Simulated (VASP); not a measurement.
## CaClF: single point with PBEsol

CaClF:

```
Ca Cl F
1.0
     3.84561    0.00000    0.00000
     0.00000    3.84561    0.00000
     0.00000    0.00000    6.76264
Ca Cl F
2 2 2
Direct
  0.50000 0.00000 0.19539
  0.00000 0.50000 0.80461
  0.50000 0.00000 0.64334
  0.00000 0.50000 0.35666
  0.00000 0.00000 0.00000
  0.50000 0.50000 0.00000
```

The cell isn't the ideal one: relaxed again under DFT PBEsol, scalar-relativistic, plane waves, PAW.

```json
{
  "Program": "VASP 6.6.1",
  "Task": "single point",
  "Functional": "PBEsol",
  "Potentials or basis": "VASP PAW PBE potentials, release 64 (Ca_sv, Cl, F)",
  "Cutoff": "520 eV",
  "k mesh": "6 × 6 × 4",
  "Occupations": "gaussian, width 0.02 eV",
  "Spin": "no spin polarisation",
  "Dipole correction": "no",
  "Further INCAR settings": "ALGO = Normal; EDIFF = 1e-06; NBANDS = 33"
}
```

* Pressure: 0.2 GPa
* Largest force: 0.048 eV/Å
* Band gap on the k mesh: 5.53 eV, direct

Forces in eV/Å, atoms in the order of the input:
```
Ca   0.000  0.000  0.048
Ca   0.000  0.000 -0.048
Cl   0.000  0.000 -0.007
Cl   0.000  0.000  0.007
F    0.000  0.000  0.000
F    0.000  0.000  0.000
```

Levels at points of the mesh, in eV from the valence-band top:
```tsv
k point	band 21	band 22	band 23	band 24	band 25	band 26	band 27	band 28
(0.00, 0.00, 0.00)	-1.15	-0.05	0.00	0.00	5.53	6.39	6.54	7.05
(0.50, 0.00, 0.00)	-0.66	-0.66	-0.33	-0.33	6.61	6.61	7.13	7.13
(0.50, 0.50, 0.00)	-0.89	-0.89	-0.59	-0.59	7.22	7.22	7.84	7.84
(0.00, 0.00, 0.50)	-1.04	-0.74	-0.04	-0.04	6.11	6.46	7.16	7.21
(0.50, 0.00, 0.50)	-0.63	-0.63	-0.11	-0.11	6.68	6.68	7.48	7.48
(0.50, 0.50, 0.50)	-0.78	-0.78	-0.78	-0.78	7.64	7.64	7.75	7.75
```

Wall time 61 s on 1 thread of Intel(R) Xeon(R) Platinum 8488C (Sapphire Rapids) (shared host), peak memory 0.25 GiB.

Caveat: the PAW data sets were made with another functional, which shifts forces and pressure a little. A k mesh can miss the band edges.
